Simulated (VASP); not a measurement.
Crystal: NbB2.

```
Nb B
1.0
     3.10823    0.00000    0.00000
    -1.55411    2.69180    0.00000
     0.00000    0.00000    3.32854
Nb B
1 2
Direct
  0.00000 0.00000 0.00000
  0.33333 0.66667 0.50000
  0.66667 0.33333 0.50000
```

```yaml
Program: VASP 6.6.1
Task: relaxation of cell and atoms
Functional: PBEsol
Potentials_or_basis: VASP PAW PBE potentials, release 64 (Nb_sv, B)
Cutoff: 600 eV
k_mesh: 15 × 15 × 12
Occupations: gaussian, width 0.1 eV
Spin: no spin polarisation
```

At the start: pressure -5.8 GPa; volume 9.28 Å³/atom.

Q: Where does the relaxation end?

A: Over 5 steps the energy falls by 3.8 meV/atom and the volume is 9.09 Å³/atom (-2.0 %); space group P6/mmm (No. 191, to 0.05 Å).

Step by step:
```tsv
step	energy change (eV)	largest force (eV/Å)	pressure (GPa)	volume (Å³)
1	0.0000	0.0000	-5.84	27.85
2	0.0105	0.0000	9.24	26.51
3	-0.0110	0.0000	0.10	27.28
4	-0.0115	0.0000	0.00	27.28
5	-0.0115	0.0000	-0.04	27.28
```

Final structure:
```
CELL_PARAMETERS angstrom
3.09490 0.00000 0.00000
-1.54745 2.68026 0.00000
0.00000 0.00000 3.28874
ATOMIC_POSITIONS crystal
Nb 0.00000 0.00000 0.00000
B 0.33333 0.66667 0.50000
B 0.66667 0.33333 0.50000
```

Caveat: the PAW data sets were made with another functional, which shifts forces and pressure a little.

Time and hardware: the PBEsol cell relaxation behind this (3 atoms in its input) took 1.8 min on one MPI rank of Intel Xeon 6975P-C (Granite Rapids). Launch command: `mpirun -np 1 vasp_std > vasp.out`. The host was shared with other jobs.
